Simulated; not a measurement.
Defect calculation, host ZrSiO₄

All numbers below come from DFT PBE, scalar-relativistic, plane waves, PAW. Settings: 420 eV cutoff, 2×2×2 k-mesh, shifted by half a step, Gaussian smearing of 0.01 eV, collinear spin.

Host crystal, relaxed:

```
Zr Si O
1.0
    -3.33876    3.33876    3.01174
     3.33876   -3.33876    3.01174
     3.33876    3.33876   -3.01174
Zr Si O
2 2 8
Direct
  0.00000 0.00000 0.00000
  0.75000 0.25000 0.50000
  0.50000 0.50000 0.00000
  0.25000 0.75000 0.50000
  0.13591 0.31967 0.81624
  0.06967 0.75342 0.68376
  0.06967 0.38591 0.31624
  0.50342 0.31967 0.18376
  0.68033 0.49658 0.81624
  0.61409 0.93033 0.68376
  0.24658 0.93033 0.31624
  0.68033 0.86409 0.18376
```

Supercell of 48 atoms, rows in host cell vectors: 0 -1 1; 1 0 -1; 1 2 1. Atoms relax at the host's cell, keeping the symmetry that the supercell leaves at the site. The cell is small, so energies carry finite-size errors of tenths of an eV. The host's Kohn–Sham gap is 4.59 eV. Atoms are taken from and returned to the elements' standard states. Charged cells are corrected for image charges with the computed static dielectric tensor (mean 13.6) and aligned with the host's potential at far atoms (alignment terms reach 0.19 eV; the program doubts the alignment in some charges, where it is up to 0.19 eV). No band-filling term is added, and the Fermi level counts from the host's valence band top.

The defect is a foreign atom on a Si site at (0.500, 0.500, 0.000) of the host cell.

```tsv
charge	E_f at the valence band top (eV)	over the neutral state (eV)	moment (μB)	largest move (Å)	atoms near the site
+1	9.86	0.04	4.00	0.17	4 O at 1.79 Å
0	9.82	0.00	3.00	0.18	4 O at 1.80 Å
-1	10.36	0.54	2.00	0.24	4 O at 1.83 Å
```

Among the charges computed the stable one is 0 at the valence band top, changing to -1 at 0.54 eV. In charge +1 the extra carrier would gain by moving to a band edge of the host, so it isn't bound in the gap.

Q: Which element is it? Judge by the nearest distance in charge 0 and covalent radii.
A. Cu
B. Ta
C. Rb
D. Hf
E. Sr

A: A. The nearest neighbour is O at 1.80 Å, and the summed covalent radii with O are 1.98 Å for Cu, 2.41 Å for Hf, 2.86 Å for Rb, 2.61 Å for Sr, 2.36 Å for Ta, so Cu fits best. Bonds can miss such sums by a tenth of an ångström or more.

Run times: 8 of the runs behind this needed 1.4 s to 2.8 min of wall time each (median 27 s), on 1 to 4 threads of Arm Neoverse N1 or Intel Xeon at 2.6 GHz (Ice Lake), where recorded. Among them: PBE single point, 15 s on 4 threads; PBE relaxation (3 runs), 1.8 to 2.8 min each on 4 threads. Launch command of the longest: `dft run input.yaml --threads 4 --pin off --max-ram 10240MiB --backend cpu --events-out ev --progress --plain --runs-dir out`. Each time covers all that its run computed. Some machines were shared with other jobs. The program was a development build.
